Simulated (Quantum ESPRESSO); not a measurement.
The system is NbIr.

```
Ir Nb
1.0
     2.85035    0.00000    0.00000
     0.00000    2.85035    0.00000
     0.00000    0.00000    3.86100
Ir Nb
1 1
Cartesian
  0.0000 0.0000 0.0000
  1.4252 1.4252 1.9305
```

Base run:

```yaml
Program: Quantum ESPRESSO 7.5
Functional: LDA
Potentials_or_basis: PseudoDojo 0.4.1 SR LDA standard
Cutoff: 1116 eV
Density_cutoff: 4463 eV
k_mesh: 9 × 9 × 7
Occupations: fermi-dirac, width 0.05 eV
Spin: no spin polarisation
```

Its results: band gap on the k mesh none (metal or under the smearing width); pressure -7.3 GPa.

Q: The run is repeated on the same cell with these changes: functional from LDA to PBEsol; potentials or basis from PseudoDojo 0.4.1 SR LDA standard to PseudoDojo 0.4.1 SR PBE standard. What comes out?

A: Band gap on the k mesh none (metal or under the smearing width); pressure -2.2 GPa.

Caveats: spin-orbit coupling is left out, which moves the levels of the heavy elements; the potentials were made for another functional, which shifts forces and pressure (some runs).

Wall time of the runs with 2 atoms in the input: LDA band structure, 79 s; PBEsol band structure, 1.7 min. They ran on one thread of Intel Xeon Platinum 8259CL (Skylake/Cascade Lake). The times give a sense of scale, and aren't a controlled comparison. The hosts were shared with other jobs, which can slow a run.
